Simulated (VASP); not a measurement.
HgS:

```
Hg S
1.0
     4.14500    0.00000    0.00000
    -2.07250    3.58968    0.00000
     0.00000    0.00000    9.49600
Hg S
3 3
Direct
  0.71980 0.00000 0.66667
  0.00000 0.71980 0.33333
  0.28020 0.28020 0.00000
  0.48890 0.00000 0.16667
  0.00000 0.48890 0.83333
  0.51110 0.51110 0.50000
```

Measurements of this composition are mostly on another form, of space group No. 152.

```yaml
Program: VASP 6.6.1
Task: relaxation of cell and atoms
Functional: PBE
Dispersion: D3(BJ)
Potentials_or_basis: VASP PAW PBE potentials, release 64 (Hg, S)
Cutoff: 600 eV
k_mesh: 9 × 9 × 3
Occupations: gaussian, width 0.03 eV
Spin: no spin polarisation
```

At the start: pressure 2.3 GPa; volume 23.55 Å³/atom.

Problem. Where does the relaxation end?

Solution. Over 15 steps the energy falls by 6.9 meV/atom and the volume is 23.81 Å³/atom (+1.1 %); space group P3_221 (No. 154, to 0.05 Å).

The path:
```tsv
step	energy change (eV)	largest force (eV/Å)	pressure (GPa)	volume (Å³)
1	0.0000	0.4198	2.25	141.29
2	-0.0225	0.1268	-1.39	148.17
3	-0.0365	0.0709	-0.10	145.46
4	-0.0365	0.0776	-0.09	145.38
5	-0.0374	0.0647	-0.03	145.16
6	-0.0390	0.0263	0.01	144.49
7	-0.0392	0.0333	0.04	144.20
8	-0.0394	0.0313	-0.08	144.31
9	-0.0395	0.0299	-0.15	144.39
10	-0.0396	0.0293	-0.16	144.35
11	-0.0399	0.0266	-0.13	144.22
12	-0.0404	0.0217	-0.10	143.96
13	-0.0411	0.0120	-0.04	143.43
14	-0.0411	0.0083	0.09	142.39
15	-0.0413	0.0025	0.03	142.85
```

Final structure:
```
Hg S
1.0
     4.16330    0.00000    0.00000
    -2.08165    3.60553    0.00000
     0.00000    0.00000    9.51670
Hg S
3 3
Direct
  0.71054 0.00000 0.66667
  0.00000 0.71054 0.33333
  0.28946 0.28946 0.00000
  0.50102 0.00000 0.16667
  0.00000 0.50102 0.83333
  0.49898 0.49898 0.50000
```

Cost: the PBE+D3(BJ) cell relaxation behind this (6 atoms in its input) needed 6.3 min (wall time) on 2 MPI ranks of Intel Xeon 6975P-C (Granite Rapids). Launch command: `mpirun -np 2 vasp_std > vasp.out`. The host was shared, so the time is rough.
